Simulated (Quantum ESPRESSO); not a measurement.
# CrAgO2 (R-3m) in Quantum ESPRESSO: Wannier functions with LDA

Aim: the Wannier functions of CrAgO2 with LDA.

All numbers are computed with Quantum ESPRESSO 7.5; they aren't measurements. Logs are shortened: lines on timing, memory, paths and dates and some standing lists are left out, and cuts for length are marked.

**1. The crystal as given**

Symmetry: R-3m, No. 166, trigonal system. The conventional cell has a = 2.985 Å, b = 2.985 Å, c = 18.510 Å, α = 90.00°, β = 90.00°, γ = 120.00°. Around Ag (site symmetry -3m) lie 2 O at 2.07 Å. Around Cr (site symmetry -3m) lie 6 O at 2.00 Å. Around O (site symmetry 3m) lie 3 Cr at 2.00 Å and 1 Ag at 2.07 Å.

**2. Wannier functions, LDA, collinear spin, ferromagnetic start**

pw.in

```
&CONTROL
  calculation = 'scf'
  prefix = 'pwscf'
  outdir = './tmp'
  pseudo_dir = './pseudo'
  tprnfor = .true.
  tstress = .true.
  disk_io = 'low'
/
&SYSTEM
  ibrav = 0
  nat = 4
  ntyp = 3
  ecutwfc = 36
  ecutrho = 216
  nbnd = 30
  occupations = 'smearing'
  smearing = 'fd'
  degauss = 0.00367493
  nspin = 2
  starting_magnetization(1) = 0
  starting_magnetization(2) = 0.2143
  starting_magnetization(3) = 0
/
&ELECTRONS
  conv_thr = 8d-10
  electron_maxstep = 120
  mixing_beta = 0.3
/
ATOMIC_SPECIES
Ag   107.8682 Ag.LDA_PW-JTH.UPF
Cr    51.9961 Cr.LDA_PW-JTH.UPF
O     15.9990 O.LDA_PW-JTH.UPF
CELL_PARAMETERS angstrom
   1.4925000000    0.8616952768    6.1700000000
  -1.4925000000    0.8616952768    6.1700000000
   0.0000000000   -1.7233905535    6.1700000000
ATOMIC_POSITIONS crystal
Ag     0.0000000000    0.0000000000    0.0000000000
Cr     0.5000000000    0.5000000000    0.5000000000
O      0.8881000000    0.8881000000    0.8881000000
O      0.1119000000    0.1119000000    0.1119000000
K_POINTS automatic
8 8 8 0 0 0
```

nscf.in

```
&CONTROL
  calculation = 'nscf'
  prefix = 'pwscf'
  outdir = './tmp'
  pseudo_dir = './pseudo'
  disk_io = 'low'
/
&SYSTEM
  ibrav = 0
  nat = 4
  ntyp = 3
  ecutwfc = 36
  ecutrho = 216
  nbnd = 43
  occupations = 'smearing'
  smearing = 'fd'
  degauss = 0.00367493
  nspin = 2
  starting_magnetization(1) = 0
  starting_magnetization(2) = 0.2143
  starting_magnetization(3) = 0
  nosym = .true.
  noinv = .true.
/
&ELECTRONS
  conv_thr = 1d-09
  electron_maxstep = 120
  mixing_beta = 0.3
  diago_full_acc = .true.
/
ATOMIC_SPECIES
Ag   107.8682 Ag.LDA_PW-JTH.UPF
Cr    51.9961 Cr.LDA_PW-JTH.UPF
O     15.9990 O.LDA_PW-JTH.UPF
CELL_PARAMETERS angstrom
   1.4925000000    0.8616952768    6.1700000000
  -1.4925000000    0.8616952768    6.1700000000
   0.0000000000   -1.7233905535    6.1700000000
ATOMIC_POSITIONS crystal
Ag     0.0000000000    0.0000000000    0.0000000000
Cr     0.5000000000    0.5000000000    0.5000000000
O      0.8881000000    0.8881000000    0.8881000000
O      0.1119000000    0.1119000000    0.1119000000
K_POINTS crystal
216
  0.00000000   0.00000000   0.00000000 4.62962963e-03
  0.00000000   0.00000000   0.16666667 4.62962963e-03
  0.00000000   0.00000000   0.33333333 4.62962963e-03
  0.00000000   0.00000000   0.50000000 4.62962963e-03
  0.00000000   0.00000000   0.66666667 4.62962963e-03
  0.00000000   0.00000000   0.83333333 4.62962963e-03
[... 208 lines left out ...]
  0.83333333   0.83333333   0.66666667 4.62962963e-03
  0.83333333   0.83333333   0.83333333 4.62962963e-03
```

pw2wan_up.in

```
&INPUTPP
  prefix = 'pwscf'
  outdir = './tmp'
  seedname = 'w_up'
  write_mmn = .true.
  write_amn = .true.
  spin_component = 'up'
/
```

pw2wan_dn.in

```
&INPUTPP
  prefix = 'pwscf'
  outdir = './tmp'
  seedname = 'w_dn'
  write_mmn = .true.
  write_amn = .true.
  spin_component = 'down'
/
```

bands.in

```
&CONTROL
  calculation = 'bands'
  prefix = 'pwscf'
  outdir = './tmp'
  pseudo_dir = './pseudo'
  disk_io = 'low'
/
&SYSTEM
  ibrav = 0
  nat = 4
  ntyp = 3
  ecutwfc = 36
  ecutrho = 216
  nbnd = 43
  occupations = 'smearing'
  smearing = 'fd'
  degauss = 0.00367493
  nspin = 2
  starting_magnetization(1) = 0
  starting_magnetization(2) = 0.2143
  starting_magnetization(3) = 0
/
&ELECTRONS
  conv_thr = 1d-08
  electron_maxstep = 120
  mixing_beta = 0.3
  diago_full_acc = .true.
/
ATOMIC_SPECIES
Ag   107.8682 Ag.LDA_PW-JTH.UPF
Cr    51.9961 Cr.LDA_PW-JTH.UPF
O     15.9990 O.LDA_PW-JTH.UPF
CELL_PARAMETERS angstrom
   1.4925000000    0.8616952768    6.1700000000
  -1.4925000000    0.8616952768    6.1700000000
   0.0000000000   -1.7233905535    6.1700000000
ATOMIC_POSITIONS crystal
Ag     0.0000000000    0.0000000000    0.0000000000
Cr     0.5000000000    0.5000000000    0.5000000000
O      0.8881000000    0.8881000000    0.8881000000
O      0.1119000000    0.1119000000    0.1119000000
K_POINTS crystal
78
  0.00000000   0.00000000   0.00000000 1
  0.04166700   0.00000000   0.00000000 1
  0.08333300   0.00000000   0.00000000 1
  0.12500000   0.00000000   0.00000000 1
  0.16666700   0.00000000   0.00000000 1
  0.20833300   0.00000000   0.00000000 1
[... 70 lines left out ...]
  0.71355400   0.22655700   0.22655700 1
  0.82033000   0.33983500   0.33983500 1
```

w_up.win

```
num_wann = 26
num_bands = 39
guiding_centres = true
dis_froz_max = 13.86
dis_num_iter = 600
dis_mix_ratio = 0.5
dis_conv_tol = 1.0d-9
num_iter = 400
conv_tol = 1.0d-9
conv_window = 4
num_print_cycles = 40
fermi_energy = 11.7
bands_plot = true
write_hr = true
mp_grid = 6 6 6
exclude_bands = 1-4
spin = up
begin projections
Ag: s;p;d
Cr: s;p;d
O: s;p
end projections
begin unit_cell_cart
ang
  1.4925000000   0.8616952768   6.1700000000
 -1.4925000000   0.8616952768   6.1700000000
  0.0000000000  -1.7233905535   6.1700000000
end unit_cell_cart
begin atoms_frac
Ag   0.0000000000   0.0000000000   0.0000000000
Cr   0.5000000000   0.5000000000   0.5000000000
O    0.8881000000   0.8881000000   0.8881000000
O    0.1119000000   0.1119000000   0.1119000000
end atoms_frac
begin kpoint_path
G   0.0000000000   0.0000000000   0.0000000000  L   0.5000000000   0.0000000000   0.0000000000
L   0.5000000000   0.0000000000   0.0000000000  B1   0.5000000000   0.1796697348  -0.1796697348
B   0.8203302652   0.5000000000   0.1796697348  Z   0.5000000000   0.5000000000   0.5000000000
Z   0.5000000000   0.5000000000   0.5000000000  G   0.0000000000   0.0000000000   0.0000000000
G   0.0000000000   0.0000000000   0.0000000000  X   0.3398348674   0.0000000000  -0.3398348674
Q   0.6601651326   0.3398348674   0.0000000000  F   0.5000000000   0.5000000000   0.0000000000
F   0.5000000000   0.5000000000   0.0000000000  P1   0.6601651326   0.6601651326   0.1796697348
P1   0.6601651326   0.6601651326   0.1796697348  Z   0.5000000000   0.5000000000   0.5000000000
L   0.5000000000   0.0000000000   0.0000000000  P   0.8203302652   0.3398348674   0.3398348674
end kpoint_path
bands_num_points = 12
begin kpoints
  0.00000000   0.00000000   0.00000000
  0.00000000   0.00000000   0.16666667
  0.00000000   0.00000000   0.33333333
  0.00000000   0.00000000   0.50000000
  0.00000000   0.00000000   0.66666667
  0.00000000   0.00000000   0.83333333
[... 208 lines left out ...]
  0.83333333   0.83333333   0.66666667
  0.83333333   0.83333333   0.83333333
end kpoints
```

w_dn.win

```
num_wann = 26
num_bands = 39
guiding_centres = true
dis_froz_max = 14.86
dis_num_iter = 600
dis_mix_ratio = 0.5
dis_conv_tol = 1.0d-9
num_iter = 400
conv_tol = 1.0d-9
conv_window = 4
num_print_cycles = 40
fermi_energy = 11.7
bands_plot = true
write_hr = true
mp_grid = 6 6 6
exclude_bands = 1-4
spin = down
begin projections
Ag: s;p;d
Cr: s;p;d
O: s;p
end projections
begin unit_cell_cart
ang
  1.4925000000   0.8616952768   6.1700000000
 -1.4925000000   0.8616952768   6.1700000000
  0.0000000000  -1.7233905535   6.1700000000
end unit_cell_cart
begin atoms_frac
Ag   0.0000000000   0.0000000000   0.0000000000
Cr   0.5000000000   0.5000000000   0.5000000000
O    0.8881000000   0.8881000000   0.8881000000
O    0.1119000000   0.1119000000   0.1119000000
end atoms_frac
begin kpoint_path
G   0.0000000000   0.0000000000   0.0000000000  L   0.5000000000   0.0000000000   0.0000000000
L   0.5000000000   0.0000000000   0.0000000000  B1   0.5000000000   0.1796697348  -0.1796697348
B   0.8203302652   0.5000000000   0.1796697348  Z   0.5000000000   0.5000000000   0.5000000000
Z   0.5000000000   0.5000000000   0.5000000000  G   0.0000000000   0.0000000000   0.0000000000
G   0.0000000000   0.0000000000   0.0000000000  X   0.3398348674   0.0000000000  -0.3398348674
Q   0.6601651326   0.3398348674   0.0000000000  F   0.5000000000   0.5000000000   0.0000000000
F   0.5000000000   0.5000000000   0.0000000000  P1   0.6601651326   0.6601651326   0.1796697348
P1   0.6601651326   0.6601651326   0.1796697348  Z   0.5000000000   0.5000000000   0.5000000000
L   0.5000000000   0.0000000000   0.0000000000  P   0.8203302652   0.3398348674   0.3398348674
end kpoint_path
bands_num_points = 12
begin kpoints
  0.00000000   0.00000000   0.00000000
  0.00000000   0.00000000   0.16666667
  0.00000000   0.00000000   0.33333333
  0.00000000   0.00000000   0.50000000
  0.00000000   0.00000000   0.66666667
  0.00000000   0.00000000   0.83333333
[... 208 lines left out ...]
  0.83333333   0.83333333   0.66666667
  0.83333333   0.83333333   0.83333333
end kpoints
```

Potentials or basis: JTH 2.0 LDA.

Launch:

```console
OMP_NUM_THREADS=1 pw.x -in pw.in > pw.out
OMP_NUM_THREADS=1 pw.x -in nscf.in > nscf.out
wannier90.x -pp w_up
OMP_NUM_THREADS=1 pw2wannier90.x -in pw2wan_up.in > pw2wan_up.out
wannier90.x w_up
wannier90.x -pp w_dn
OMP_NUM_THREADS=1 pw2wannier90.x -in pw2wan_dn.in > pw2wan_dn.out
wannier90.x w_dn
OMP_NUM_THREADS=1 pw.x -in bands.in > bands.out
```

pw.out:

```text
This program is part of the open-source Quantum ESPRESSO suite
     for quantum simulation of materials; please cite
         "P. Giannozzi et al., J. Phys.:Condens. Matter 21 395502 (2009);
         "P. Giannozzi et al., J. Phys.:Condens. Matter 29 465901 (2017);
         "P. Giannozzi et al., J. Chem. Phys. 152 154105 (2020);
     in publications or presentations arising from this work. More details at

     file Ag.LDA_PW-JTH.UPF: wavefunction(s)  0S 5P 0P 4D 0D renormalized
     file Cr.LDA_PW-JTH.UPF: wavefunction(s)  3S 4S 3P 0P 3D 0D renormalized
     file O.LDA_PW-JTH.UPF: wavefunction(s)  0S 2P 0P renormalized
     Message from routine setup:
     using ibrav=0 with symmetry is DISCOURAGED, use correct ibrav instead

     G-vector sticks info
     --------------------
     sticks:   dense  smooth     PW     G-vecs:    dense   smooth      PW
     Sum        1139     759    269                17143     9447    1965

     Using Slab Decomposition

     bravais-lattice index     =            0
     lattice parameter (alat)  =      12.1059  a.u.
     unit-cell volume          =     321.2929 (a.u.)^3
     number of atoms/cell      =            4
     number of atomic types    =            3
     number of electrons       =        37.00
     number of Kohn-Sham states=           30
     kinetic-energy cutoff     =      36.0000  Ry
     charge density cutoff     =     216.0000  Ry
     scf convergence threshold =      8.0E-10
     mixing beta               =       0.3000
     number of iterations used =            8  plain     mixing
     Exchange-correlation= SLA PW NOGX NOGC
                           (   1   4   0   0   0   0   0)

     celldm(1)=  12.105901  celldm(2)=   0.000000  celldm(3)=   0.000000
     celldm(4)=   0.000000  celldm(5)=   0.000000  celldm(6)=   0.000000

     crystal axes: (cart. coord. in units of alat)
               a(1) = (   0.232979   0.134510   0.963134 )
               a(2) = (  -0.232979   0.134510   0.963134 )
               a(3) = (   0.000000  -0.269021   0.963134 )

     reciprocal axes: (cart. coord. in units 2 pi/alat)
               b(1) = (  2.146120  1.239063  0.346092 )
               b(2) = ( -2.146120  1.239063  0.346092 )
               b(3) = (  0.000000 -2.478125  0.346092 )

     PseudoPot. # 1 for Ag read from file:
     Ag.LDA_PW-JTH.UPF
     Pseudo is Projector augmented-wave + core cor, Zval = 11.0
     Generated using ATOMPAW code
     Shape of augmentation charge: BESSEL
     Using radial grid of 1085 points,  6 beta functions with:
                l(1) =   0
                l(2) =   0
                l(3) =   1
                l(4) =   1
                l(5) =   2
                l(6) =   2
     Q(r) pseudized with 0 coefficients

     PseudoPot. # 2 for Cr read from file:
     Cr.LDA_PW-JTH.UPF
     Pseudo is Projector augmented-wave + core cor, Zval = 14.0
     Generated using ATOMPAW code
     Shape of augmentation charge: SINC**2
     Using radial grid of 1031 points,  6 beta functions with:
                l(1) =   0
                l(2) =   0
                l(3) =   1
                l(4) =   1
                l(5) =   2
                l(6) =   2
     Q(r) pseudized with 0 coefficients

     PseudoPot. # 3 for O  read from file:
     O.LDA_PW-JTH.UPF
     Pseudo is Projector augmented-wave + core cor, Zval =  6.0
     Generated using ATOMPAW code
     Shape of augmentation charge: SINC**2
     Using radial grid of  943 points,  4 beta functions with:
                l(1) =   0
                l(2) =   0
                l(3) =   1
                l(4) =   1
     Q(r) pseudized with 0 coefficients

     atomic species   valence    mass     pseudopotential
     Ag               11.00   107.86820     Ag( 1.00)
     Cr               14.00    51.99610     Cr( 1.00)
     O                 6.00    15.99900     O ( 1.00)

     Starting magnetic structure
     atomic species   magnetization
     Ag              0.000
     Cr              0.214
     O               0.000

     12 Sym. Ops., with inversion, found

   Cartesian axes

     site n.     atom                  positions (alat units)
         1        Ag     tau(   1) = (   0.0000000   0.0000000   0.0000000  )
         2        Cr     tau(   2) = (   0.0000000   0.0000000   1.4447017  )
         3        O      tau(   3) = (  -0.0000000   0.0000000   2.5660791  )
         4        O      tau(   4) = (  -0.0000000   0.0000000   0.3233242  )

     number of k points=    65  Fermi-Dirac smearing, width (Ry)=  0.0037
                       cart. coord. in units 2pi/alat
        k(    1) = (   0.0000000   0.0000000   0.0000000), wk =   0.0019531
        k(    2) = (   0.0000000  -0.3097657   0.0432615), wk =   0.0117188
        k(    3) = (   0.0000000  -0.6195314   0.0865231), wk =   0.0117188
        k(    4) = (   0.0000000  -0.9292970   0.1297846), wk =   0.0117188
        k(    5) = (   0.0000000   1.2390627  -0.1730461), wk =   0.0058594
        k(    6) = (  -0.2682649  -0.1548828   0.0865231), wk =   0.0117188
[... 57 lines left out ...]
        k(   64) = (   1.8778546   0.7744142  -0.1730461), wk =   0.0117188
        k(   65) = (   0.0000000   0.0000000  -0.5191383), wk =   0.0019531

     Dense  grid:    17143 G-vectors     FFT dimensions: (  60,  60,  60)

     Smooth grid:     9447 G-vectors     FFT dimensions: (  48,  48,  48)

     Check: negative core charge=   -0.000002
     Generating pointlists ...
     new r_m :   0.1334 (alat units)  1.6146 (a.u.) for type    1
     new r_m :   0.1287 (alat units)  1.5586 (a.u.) for type    2
     new r_m :   0.1287 (alat units)  1.5586 (a.u.) for type    3

     Initial potential from superposition of free atoms

     starting charge      36.9985, renormalised to      37.0000
     Starting wfcs are   52 randomized atomic wfcs

     Self-consistent Calculation

     iteration #  1     ecut=    36.00 Ry     beta= 0.30
     Davidson diagonalization with overlap
     ethr =  1.00E-02,  avg # of iterations =  6.5

     total energy              =    -670.21562803 Ry
     estimated scf accuracy    <       2.91720233 Ry
[... 124 lines left out ...]
     iteration # 14     ecut=    36.00 Ry     beta= 0.30
     Davidson diagonalization with overlap
     ethr =  1.49E-11,  avg # of iterations =  1.6

     Magnetic moment per site  (integrated on atomic sphere of radius R)
     atom   1 (R=0.133)  charge=  7.5097  magn=  0.0189
     atom   2 (R=0.129)  charge= 10.9577  magn=  2.3843
     atom   3 (R=0.129)  charge=  5.4773  magn=  0.0063
     atom   4 (R=0.129)  charge=  5.4773  magn=  0.0063

     End of self-consistent calculation

     Number of k-points >= 100: set verbosity='high' to print the bands.

     the Fermi energy is    11.7861 ev

!    total energy              =    -671.19698176 Ry
     total all-electron energy =      -671.196982 Ry
     estimated scf accuracy    <          2.0E-10 Ry
     smearing contrib. (-TS)   =      -0.00001701 Ry
     internal energy E=F+TS    =    -671.19696475 Ry

     The total energy is F=E-TS. E is the sum of the following terms:
     one-electron contribution =    -129.94666526 Ry
     hartree contribution      =      86.15583127 Ry
     xc contribution           =     -66.40559743 Ry
     ewald contribution        =    -221.75656265 Ry
     one-center paw contrib.   =    -339.24397069 Ry

     total magnetization       =     3.00 Bohr mag/cell
     absolute magnetization    =     3.06 Bohr mag/cell

     convergence has been achieved in  14 iterations

     Forces acting on atoms (cartesian axes, Ry/au):

     atom    1 type  1   force =     0.00000000   -0.00000000    0.00000000
     atom    2 type  2   force =    -0.00000000    0.00000000    0.00000000
     atom    3 type  3   force =     0.00000000    0.00000000   -0.02455671
     atom    4 type  3   force =    -0.00000000    0.00000000    0.02455671

     Total force =     0.034728     Total SCF correction =     0.000003

     Computing stress (Cartesian axis) and pressure

          total   stress  (Ry/bohr**3)                   (kbar)     P=     -103.38
  -0.00069770  -0.00000000   0.00000000         -102.63       -0.00        0.00
  -0.00000000  -0.00069770   0.00000000           -0.00     -102.63        0.00
   0.00000000   0.00000000  -0.00071295            0.00        0.00     -104.88

=------------------------------------------------------------------------------=
   JOB DONE.
=------------------------------------------------------------------------------=
```

Wall time 32 min (1 thread of Arm Neoverse V1, shared host); peak memory 0.39 GiB.

Results:

* Free energy: -9132.1002 eV
* Largest force: 0.631 eV/Å
* Band gap on the k mesh: 0.33 eV, indirect (least direct gap 0.83 eV)
* Band gap along the path: 0.32 eV, indirect (least direct gap 0.91 eV)
* Net moment: 3.00 μB per cell
* Absolute moment: 3.06 μB per cell
* Site moments: Ag +0.02; Cr +2.38; O +0.01 μB
* Valence electrons inside the program's atomic spheres: Ag 7.51; Cr 10.96; O 5.48
* Total Wannier spread: 41.89 Å² over 52 functions
* RMS miss of the Wannier bands: 0.002 eV

Forces in eV/Å, atoms in the order of the input:
```
Ag   0.000  0.000  0.000
Cr   0.000  0.000  0.000
O    0.000  0.000 -0.631
O    0.000  0.000  0.631
```

Levels at the corners of the path, in eV from the valence-band top:
Spin up:
```tsv
point	band 16	band 17	band 18	band 19	band 20	band 21	band 22	band 23	band 24	band 25
Γ	-2.82	-2.82	-1.16	-1.16	-1.06	1.31	2.59	2.59	5.35	7.58
L	-2.87	-1.36	-1.30	-0.44	-0.25	1.89	2.26	2.39	5.57	9.65
B1	-3.19	-1.94	-0.97	-0.23	-0.01	2.00	2.04	4.73	5.65	7.65
B	-3.19	-1.94	-0.97	-0.23	-0.01	2.00	2.04	4.73	5.65	7.65
Z	-2.13	-2.13	-1.18	-1.18	-0.16	2.11	2.45	2.45	4.01	7.97
Γ	-2.82	-2.82	-1.16	-1.16	-1.06	1.31	2.59	2.59	5.35	7.58
X	-3.18	-1.94	-0.97	-0.22	-0.01	2.00	2.01	5.01	5.40	7.59
Q	-3.18	-1.94	-0.97	-0.22	-0.01	2.00	2.01	5.01	5.40	7.59
F	-3.09	-2.25	-0.74	-0.44	-0.18	2.03	2.04	2.54	6.23	8.33
P1	-3.09	-2.08	-0.83	-0.44	-0.20	1.87	2.17	2.50	6.14	8.61
Z	-2.13	-2.13	-1.18	-1.18	-0.16	2.11	2.45	2.45	4.01	7.97
L	-2.87	-1.36	-1.30	-0.44	-0.25	1.89	2.26	2.39	5.57	9.65
P	-3.09	-2.08	-0.83	-0.44	-0.20	1.87	2.17	2.50	6.14	8.61
```
Spin down:
| point | band 13 | band 14 | band 15 | band 16 | band 17 | band 18 | band 19 | band 20 | band 21 | band 22 |
| --- | --- | --- | --- | --- | --- | --- | --- | --- | --- | --- |
| Γ | -4.03 | -3.38 | -3.38 | -2.76 | -2.76 | 0.32 | 1.47 | 1.47 | 2.62 | 4.04 |
| L | -4.69 | -3.34 | -3.07 | -2.79 | -1.30 | 0.78 | 2.25 | 2.41 | 2.60 | 3.78 |
| B1 | -4.30 | -4.09 | -3.61 | -3.06 | -1.59 | 1.70 | 2.29 | 2.31 | 3.63 | 3.63 |
| B | -4.30 | -4.09 | -3.61 | -3.06 | -1.59 | 1.70 | 2.29 | 2.31 | 3.63 | 3.63 |
| Z | -4.48 | -4.24 | -4.24 | -2.08 | -2.08 | 1.46 | 1.46 | 2.18 | 2.26 | 3.93 |
| Γ | -4.03 | -3.38 | -3.38 | -2.76 | -2.76 | 0.32 | 1.47 | 1.47 | 2.62 | 4.04 |
| X | -4.28 | -4.07 | -3.65 | -3.05 | -1.59 | 1.70 | 2.30 | 2.31 | 3.61 | 3.62 |
| Q | -4.28 | -4.07 | -3.65 | -3.05 | -1.59 | 1.70 | 2.30 | 2.31 | 3.61 | 3.62 |
| F | -4.01 | -3.82 | -3.29 | -3.07 | -1.68 | 1.32 | 2.12 | 2.41 | 2.41 | 3.60 |
| P1 | -4.09 | -3.53 | -3.08 | -3.07 | -1.58 | 1.09 | 2.20 | 2.41 | 2.41 | 3.67 |
| Z | -4.48 | -4.24 | -4.24 | -2.08 | -2.08 | 1.46 | 1.46 | 2.18 | 2.26 | 3.93 |
| L | -4.69 | -3.34 | -3.07 | -2.79 | -1.30 | 0.78 | 2.25 | 2.41 | 2.60 | 3.78 |
| P | -4.09 | -3.53 | -3.08 | -3.07 | -1.58 | 1.09 | 2.20 | 2.41 | 2.41 | 3.67 |

Parts of the spread (Å²): spin up: invariant 16.61, diagonal 0.008, off-diagonal 4.32, total 20.93; spin down: invariant 16.72, diagonal 0.008, off-diagonal 4.23, total 20.95. Against the direct bands the interpolation misses by 2 meV (root mean square) and 15 meV at most, for states up to 1 eV over the reference level.

Caveat: the cutoff is too short for stress, so the log's stress isn't used; the cutoff is low for these files, which shifts pressure and relaxed volume; the Wannier minimisation didn't converge; a cell with one magnetic atom can't hold antiferromagnetic order, which such compounds often take. A hybrid or GW would open this gap; LDA tends to underestimate it.
